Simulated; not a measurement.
**VPt₂: a fit and a missing row**

VPt₂, Immm, a = 2.707 Å, b = 3.784 Å, c = 8.300 Å. The structure is a COD entry; whether it is the stable form wasn't checked. The program: PBEsol, PAW, 420 eV, Γ-centred 18×18×18 mesh on 3 atoms, Gaussian smearing 0.10 eV; no spin polarisation. Shape and atoms are relaxed at each volume; pressure is positive in compression.

| V (Å³/atom) | P (GPa) |
| --- | --- |
| 12.898 | 33.05 |
| 13.324 | 20.03 |
| 13.749 | 9.12 |
| 14.174 | 0.00 |
| 14.599 | -7.61 |
| 15.025 | -13.95 |
| 15.591 | ? |

**Question.** Take V0 = 14.174 Å³/atom, fit the third-order Birch–Murnaghan form to the other rows, and predict the missing pressure.

**Answer.** With the Eulerian strain f = ½[(V0/V)^(2/3) − 1] and y = P/[3f(1 + 2f)^(5/2)], the form is the line y = B0 + 1.5 B0 (B0′ − 4) f. Rows (f, y): 0.03246, 290.0; 0.02104, 286.3; 0.01025, 281.9; -0.00975, 273.3; -0.01906, 268.9. Means f = 0.006988, y = 280.08; Σ(Δf)² = 0.001816, ΣΔfΔy = 0.7507; the slope is their ratio. y = 277.2 + 413.5 f GPa, so B0 = 277.2 GPa and B0′ = 4 + 2 × (413.5)/(3 × 277.2) = 4.99. At V = 15.591, f = -0.03077, y = 264.48 and P = -20.83 GPa. The run gave -20.75 GPa, so the fit is 0.08 GPa too low, a small miss on the scale of the series. The form still works here, 27 % of the fitted range beyond its end.

Spin–orbit coupling is left out, which can shift energies with elements as heavy as these.

Wall-clock times with 3 atoms in the input, where recorded: PBEsol fixed-volume relaxation (6 runs), 2.5 to 3.1 min each on one thread of Arm Neoverse V2; PBEsol cell relaxation, 7.4 min on one thread of Arm Neoverse V1. Each time covers all that its run computed. The hosts were shared, and the program was a development build.
